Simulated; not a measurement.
**Gap bowing between SnO₂ and TiO₂**

Plane-wave DFT, PBE, scalar-relativistic PAW potentials, cutoff 420 eV, no spin-orbit coupling; no spin polarisation. Ti takes a share x of the Sn sites in ordered cells of 12 atoms, both ends in space group P4_2/mnm; cell and atoms relaxed, the order of lowest energy found at each x, Kohn–Sham gaps over the whole zone.

| x | space group | V (Å³/atom) | gap (eV) |
| --- | --- | --- | --- |
| 0.000 | P4_2/mnm | 12.576 | 0.681 |
| 0.250 | Immm | ? | ? |
| 0.500 | Cmmm | 11.615 | 1.648 |
| 0.750 | Immm | 11.142 | 1.713 |
| 1.000 | P4_2/mnm | 10.654 | 1.863 |

Task: Fit the bowing parameter and predict the missing row.

Result: With E_g(x) = (1 − x)E_A + xE_B − b x(1 − x), the given alloys yield b = -1.50 eV at x = 0.500, -0.78 eV at x = 0.750; least squares gives b = -1.24 eV. At x = 0.250 the line stands at 0.976 eV and the fit at 1.208 eV; the run gave 1.723 eV. The miss is 515 meV: this row alone gives b = -3.98 eV, so one b doesn't serve. Each small cell has its own order, and the band or valley that sets the gap can change along the series. Gaps above the line (negative b) as a rule mean that the lowest valley changes along the series, and each valley then needs a fit of its own. A linear mix of volumes gives 12.096 Å³/atom against 12.106 (+0.1 %).

Cost: about 5.7 core-minutes for the runs cited, on Intel Xeon 6975P-C (Granite Rapids) (shared hosts).